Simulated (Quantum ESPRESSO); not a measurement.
# In (P6_3/mmc) in Quantum ESPRESSO: notebook

Runs on In. Level: LDA. Tasks: single point, equation of state.

Everything below comes from runs of Quantum ESPRESSO 7.5. Logs are shortened: lines on timing, memory, paths and dates and some standing lists are left out, and cuts for length are marked.

## (1) Starting point

It takes space group P6_3/mmc (No. 194, hexagonal). Conventional cell: a = 3.335 Å, b = 3.335 Å, c = 5.509 Å, α = 90.00°, β = 90.00°, γ = 120.00°. Around In (site symmetry -6m2) lie 12 In at 3.34 to 3.36 Å.

This isn't the form of In at room conditions, which is tetragonal.

## (2) Single point, LDA, 24.95 Å³/atom

pw.in

```
&CONTROL
  calculation = 'scf'
  prefix = 'pwscf'
  outdir = './tmp'
  pseudo_dir = './pseudo'
  tstress = .true.
  disk_io = 'nowf'
/
&SYSTEM
  ibrav = 0
  nat = 2
  ntyp = 1
  ecutwfc = 56
  ecutrho = 448
  nbnd = 20
  occupations = 'smearing'
  smearing = 'fd'
  degauss = 0.00367493
/
&ELECTRONS
  conv_thr = 4d-10
  electron_maxstep = 120
  mixing_beta = 0.5
/
ATOMIC_SPECIES
In   114.8180 in_lda_v1.4.uspp.F.UPF
CELL_PARAMETERS angstrom
   3.2673945583    0.0000000000    0.0000000000
  -1.6336972791    2.8296466917    0.0000000000
   0.0000000000    0.0000000000    5.3966798754
ATOMIC_POSITIONS crystal
In     0.6666666667    0.3333333333    0.7500000000
In     0.3333333333    0.6666666667    0.2500000000
K_POINTS automatic
9 9 5 0 0 0
```

Potentials or basis: GBRV 1.5 LDA.

Started as:

```
> OMP_NUM_THREADS=1 mpirun -n 2 pw.x -nk 2 -in pw.in > pw.out
```

pw.out:

```text
This program is part of the open-source Quantum ESPRESSO suite
     for quantum simulation of materials; please cite
         "P. Giannozzi et al., J. Phys.:Condens. Matter 21 395502 (2009);
         "P. Giannozzi et al., J. Phys.:Condens. Matter 29 465901 (2017);
         "P. Giannozzi et al., J. Chem. Phys. 152 154105 (2020);
     in publications or presentations arising from this work. More details at

     Message from routine setup:
     using ibrav=0 with symmetry is DISCOURAGED, use correct ibrav instead

     K-points division:     npool     =       2
     Subspace diagonalization in iterative solution of the eigenvalue problem:
     a serial algorithm will be used

     G-vector sticks info
     --------------------
     sticks:   dense  smooth     PW     G-vecs:    dense   smooth      PW
     Sum        1165     583    169                53805    19099    3099

     Using Slab Decomposition

     bravais-lattice index     =            0
     lattice parameter (alat)  =       6.1745  a.u.
     unit-cell volume          =     336.7108 (a.u.)^3
     number of atoms/cell      =            2
     number of atomic types    =            1
     number of electrons       =        26.00
     number of Kohn-Sham states=           20
     kinetic-energy cutoff     =      56.0000  Ry
     charge density cutoff     =     448.0000  Ry
     scf convergence threshold =      4.0E-10
     mixing beta               =       0.5000
     number of iterations used =            8  plain     mixing
     Exchange-correlation=  SLA  PZ   NOGX NOGC
                           (   1   1   0   0   0   0   0)

     celldm(1)=   6.174481  celldm(2)=   0.000000  celldm(3)=   0.000000
     celldm(4)=   0.000000  celldm(5)=   0.000000  celldm(6)=   0.000000

     crystal axes: (cart. coord. in units of alat)
               a(1) = (   1.000000   0.000000   0.000000 )
               a(2) = (  -0.500000   0.866025   0.000000 )
               a(3) = (   0.000000   0.000000   1.651677 )

     reciprocal axes: (cart. coord. in units 2 pi/alat)
               b(1) = (  1.000000  0.577350 -0.000000 )
               b(2) = (  0.000000  1.154701  0.000000 )
               b(3) = (  0.000000 -0.000000  0.605445 )

     PseudoPot. # 1 for In read from file:
     in_lda_v1.4.uspp.F.UPF
     Pseudo is Ultrasoft + core correction, Zval = 13.0
     Generated by new atomic code, or converted to UPF format
     Using radial grid of  889 points,  6 beta functions with:
                l(1) =   0
                l(2) =   0
                l(3) =   1
                l(4) =   1
                l(5) =   2
                l(6) =   2
     Q(r) pseudized with  6 coefficients,  rinner =    1.400   1.400   1.400
                                                       1.400   1.400

     atomic species   valence    mass     pseudopotential
     In               13.00   114.81800     In( 1.00)

     24 Sym. Ops., with inversion, found (12 have fractional translation)

   Cartesian axes

     site n.     atom                  positions (alat units)
         1        In     tau(   1) = (   0.5000000   0.2886751   1.2387576  )
         2        In     tau(   2) = (  -0.0000000   0.5773503   0.4129192  )

     number of k points=    36  Fermi-Dirac smearing, width (Ry)=  0.0037
                       cart. coord. in units 2pi/alat
        k(    1) = (   0.0000000   0.0000000   0.0000000), wk =   0.0049383
        k(    2) = (   0.0000000   0.0000000   0.1210891), wk =   0.0098765
        k(    3) = (   0.0000000   0.0000000   0.2421781), wk =   0.0098765
        k(    4) = (   0.0000000   0.1283001   0.0000000), wk =   0.0296296
        k(    5) = (   0.0000000   0.1283001   0.1210891), wk =   0.0592593
        k(    6) = (   0.0000000   0.1283001   0.2421781), wk =   0.0592593
[... 28 lines left out ...]
        k(   35) = (   0.3333333   0.5773503   0.1210891), wk =   0.0197531
        k(   36) = (   0.3333333   0.5773503   0.2421781), wk =   0.0197531

     Dense  grid:    53805 G-vectors     FFT dimensions: (  45,  45,  72)

     Smooth grid:    19099 G-vectors     FFT dimensions: (  30,  30,  50)

     Initial potential from superposition of free atoms

     starting charge      23.0000, renormalised to      26.0000
     Starting wfcs are   18 randomized atomic wfcs +    2 random wfcs

     Self-consistent Calculation

     iteration #  1     ecut=    56.00 Ry     beta= 0.50
     Davidson diagonalization with overlap
     ethr =  1.00E-02,  avg # of iterations =  5.7

     total energy              =    -263.31769867 Ry
     estimated scf accuracy    <       8.55290129 Ry

     iteration #  2     ecut=    56.00 Ry     beta= 0.50
     Davidson diagonalization with overlap
     ethr =  1.00E-02,  avg # of iterations =  2.0

     total energy              =    -266.16432795 Ry
     estimated scf accuracy    <       0.47025064 Ry

     iteration #  3     ecut=    56.00 Ry     beta= 0.50
     Davidson diagonalization with overlap
     ethr =  1.81E-03,  avg # of iterations =  2.0
[... 29 lines left out ...]
     total energy              =    -266.22724714 Ry
     estimated scf accuracy    <       0.00000006 Ry

     iteration #  8     ecut=    56.00 Ry     beta= 0.50
     Davidson diagonalization with overlap
     ethr =  2.31E-10,  avg # of iterations =  2.0

     total energy              =    -266.22724715 Ry
     estimated scf accuracy    <          9.9E-10 Ry

     iteration #  9     ecut=    56.00 Ry     beta= 0.50
     Davidson diagonalization with overlap
     ethr =  3.81E-12,  avg # of iterations =  3.6

     End of self-consistent calculation

          k = 0.0000 0.0000 0.0000 (  2407 PWs)   bands (ev):

    -4.0936  -4.0139  -3.9813  -3.9813  -3.9487  -3.9487  -3.8617  -3.8617
    -3.6488  -3.6488   0.6397   6.0118   6.9596  19.2500  19.2500  21.1873
    21.1873  21.2145  21.6658  22.3131

          k = 0.0000 0.0000 0.1211 (  2394 PWs)   bands (ev):

    -4.0823  -4.0168  -3.9941  -3.9941  -3.9604  -3.9604  -3.8254  -3.8254
    -3.6604  -3.6604   0.8644   4.3280   9.0806  18.7551  19.4393  19.4393
    21.0660  21.0660  21.7202  22.2289

          k = 0.0000 0.0000 0.2422 (  2406 PWs)   bands (ev):

    -4.0558  -4.0303  -4.0003  -4.0003  -3.9847  -3.9847  -3.7578  -3.7578
    -3.6974  -3.6974   1.5484   2.7062  12.0034  15.2819  19.9586  19.9586
    20.6165  20.6165  21.8259  22.0246
[... 187 lines left out ...]
          k = 0.3333 0.5774 0.1211 (  2355 PWs)   bands (ev):

    -4.0968  -4.0088  -4.0088  -3.8694  -3.8694  -3.8685  -3.7939  -3.7094
    -3.6670  -3.6670   7.3534   7.3534   8.9036  10.9168  10.9168  12.0322
    15.3004  15.3004  17.5319  24.2405

          k = 0.3333 0.5774 0.2422 (  2370 PWs)   bands (ev):

    -4.0567  -4.0567  -3.9874  -3.8702  -3.8425  -3.8425  -3.8119  -3.8098
    -3.6427  -3.6427   7.9335   7.9335   9.4501   9.4501   9.6175  10.7178
    17.6170  17.6170  19.8360  22.5948

     the Fermi energy is    10.6092 ev

!    total energy              =    -266.22724715 Ry
     estimated scf accuracy    <          7.7E-11 Ry
     smearing contrib. (-TS)   =      -0.00088159 Ry
     internal energy E=F+TS    =    -266.22636556 Ry

     The total energy is F=E-TS. E is the sum of the following terms:
     one-electron contribution =     -74.62585990 Ry
     hartree contribution      =      59.58594282 Ry
     xc contribution           =     -74.39645578 Ry
     ewald contribution        =    -176.78999270 Ry

     convergence has been achieved in   9 iterations

     Computing stress (Cartesian axis) and pressure

          total   stress  (Ry/bohr**3)                   (kbar)     P=       -7.45
  -0.00003754   0.00000000   0.00000000           -5.52        0.00        0.00
   0.00000000  -0.00003754   0.00000000            0.00       -5.52        0.00
   0.00000000   0.00000000  -0.00007691            0.00        0.00      -11.31

=------------------------------------------------------------------------------=
   JOB DONE.
=------------------------------------------------------------------------------=
```

Wall time 7 s (2 MPI ranks of AMD EPYC 9R45 (Zen 5), shared host); peak memory 0.32 GiB.

Results:

| Item | Value |
| --- | --- |
| Free energy | -3622.2062 eV |
| Pressure | -0.7 GPa |
| Band gap on the k mesh | none (metal or under the smearing width) |

## (3) Single point, LDA, 25.48 Å³/atom

Changes to pw.in since step 2:

```diff
@@ -27,5 +27,5 @@
 CELL_PARAMETERS angstrom
-   3.2673945583    0.0000000000    0.0000000000
-  -1.6336972791    2.8296466917    0.0000000000
-   0.0000000000    0.0000000000    5.3966798754
+   3.2904051372    0.0000000000    0.0000000000
+  -1.6452025686    2.8495744376    0.0000000000
+   0.0000000000    0.0000000000    5.4346859154
 ATOMIC_POSITIONS crystal
```

Potentials or basis: GBRV 1.5 LDA.

Started as:

```
> OMP_NUM_THREADS=1 mpirun -n 2 pw.x -nk 2 -in pw.in > pw.out
```

It took 6.9 s on 2 MPI ranks of AMD EPYC 9R45 (Zen 5), shared host; peak memory 0.34 GiB.

It converged, with:

- Free energy: -3622.1998 eV
- Pressure: -1.7 GPa
- Band gap on the k mesh: none (metal or under the smearing width)

## (4) Single point, LDA, 26.01 Å³/atom

Changes to pw.in since step 3:

```diff
@@ -27,5 +27,5 @@
 CELL_PARAMETERS angstrom
-   3.2904051372    0.0000000000    0.0000000000
-  -1.6452025686    2.8495744376    0.0000000000
-   0.0000000000    0.0000000000    5.4346859154
+   3.3130983036    0.0000000000    0.0000000000
+  -1.6565491518    2.8692272962    0.0000000000
+   0.0000000000    0.0000000000    5.4721676924
 ATOMIC_POSITIONS crystal
```

Started as:

```
> OMP_NUM_THREADS=1 mpirun -n 2 pw.x -nk 2 -in pw.in > pw.out
```

Wall time 7.1 s (2 MPI ranks of AMD EPYC 9R45 (Zen 5), shared host); peak memory 0.34 GiB.

The run converged. Its results:

```yaml
Free_energy: -3622.1877 eV
Pressure: -2.4 GPa
Band_gap_on_the_k_mesh: none (metal or under the smearing width)
```

## (5) Single point, LDA, 26.54 Å³/atom

Changes to pw.in since step 4:

```diff
@@ -27,5 +27,5 @@
 CELL_PARAMETERS angstrom
-   3.3130983036    0.0000000000    0.0000000000
-  -1.6565491518    2.8692272962    0.0000000000
-   0.0000000000    0.0000000000    5.4721676924
+   3.3354847820    0.0000000000    0.0000000000
+  -1.6677423910    2.8886145552    0.0000000000
+   0.0000000000    0.0000000000    5.5091429200
 ATOMIC_POSITIONS crystal
```

Started as:

```
> OMP_NUM_THREADS=1 mpirun -n 2 pw.x -nk 2 -in pw.in > pw.out
```

Run time: 8.6 s. Hardware: 2 MPI ranks of AMD EPYC 9R45 (Zen 5), shared host; peak memory 0.34 GiB.

Results (log left out):

| Item | Value |
| --- | --- |
| Free energy | -3622.1710 eV |
| Pressure | -3.1 GPa |
| Band gap on the k mesh | none (metal or under the smearing width) |

## (6) Single point, LDA, 27.07 Å³/atom

Changes to pw.in since step 5:

```diff
@@ -27,5 +27,5 @@
 CELL_PARAMETERS angstrom
-   3.3354847820    0.0000000000    0.0000000000
-  -1.6677423910    2.8886145552    0.0000000000
-   0.0000000000    0.0000000000    5.5091429200
+   3.3575747290    0.0000000000    0.0000000000
+  -1.6787873645    2.9077450104    0.0000000000
+   0.0000000000    0.0000000000    5.5456283735
 ATOMIC_POSITIONS crystal
```

Potentials or basis: GBRV 1.5 LDA.

Started as:

```
> OMP_NUM_THREADS=1 mpirun -n 2 pw.x -nk 2 -in pw.in > pw.out
```

It took 9.2 s on 2 MPI ranks of AMD EPYC 9R45 (Zen 5), shared host; peak memory 0.34 GiB.

Results (log left out):

```
Free energy            : -3622.1503 eV
Pressure               : -3.6 GPa
Band gap on the k mesh : none (metal or under the smearing width)
```

## (7) Single point, LDA, 27.60 Å³/atom

Changes to pw.in since step 6:

```diff
@@ -27,5 +27,5 @@
 CELL_PARAMETERS angstrom
-   3.3575747290    0.0000000000    0.0000000000
-  -1.6787873645    2.9077450104    0.0000000000
-   0.0000000000    0.0000000000    5.5456283735
+   3.3793777732    0.0000000000    0.0000000000
+  -1.6896888866    2.9266270006    0.0000000000
+   0.0000000000    0.0000000000    5.5816399564
 ATOMIC_POSITIONS crystal
```

Started as:

```
> OMP_NUM_THREADS=1 mpirun -n 2 pw.x -nk 2 -in pw.in > pw.out
```

Run time: 9.2 s. Hardware: 2 MPI ranks of AMD EPYC 9R45 (Zen 5), shared host; peak memory 0.34 GiB.

Results (log left out):

- Free energy: -3622.1262 eV
- Pressure: -4.1 GPa
- Band gap on the k mesh: none (metal or under the smearing width)

## (8) Single point, LDA, 28.13 Å³/atom

Changes to pw.in since step 7:

```diff
@@ -27,5 +27,5 @@
 CELL_PARAMETERS angstrom
-   3.3793777732    0.0000000000    0.0000000000
-  -1.6896888866    2.9266270006    0.0000000000
-   0.0000000000    0.0000000000    5.5816399564
+   3.4009030527    0.0000000000    0.0000000000
+  -1.7004515264    2.9452684395    0.0000000000
+   0.0000000000    0.0000000000    5.6171927618
 ATOMIC_POSITIONS crystal
```

Started as:

```
> OMP_NUM_THREADS=1 mpirun -n 2 pw.x -nk 2 -in pw.in > pw.out
```

It took 8.7 s on 2 MPI ranks of AMD EPYC 9R45 (Zen 5), shared host; peak memory 0.36 GiB.

Results (log left out):

```
Free energy            : -3622.0990 eV
Pressure               : -4.6 GPa
Band gap on the k mesh : none (metal or under the smearing width)
```

## (9) Equation of state, LDA

Potentials or basis: GBRV 1.5 LDA.

This step only gathers the single runs of the series.

What came out:

```
Equilibrium volume                        : 24.66 Å³/atom (rough: see the caveat)
Bulk modulus at fixed shape and positions : 48 GPa (rough)
```

Energy against volume, from the lowest point:
| volume (Å³/atom) | energy (meV/atom) |
| --- | --- |
| 24.948 | 0.00 |
| 25.478 | 3.23 |
| 26.009 | 9.26 |
| 26.540 | 17.61 |
| 27.071 | 27.95 |
| 27.602 | 40.02 |
| 28.133 | 53.62 |

Caveat: the minimum lies near or beyond the end of the volumes run; the cell was scaled at fixed shape and fractional positions, which overstates the stiffness of a crystal with free parameters, most of all of layers and chains.
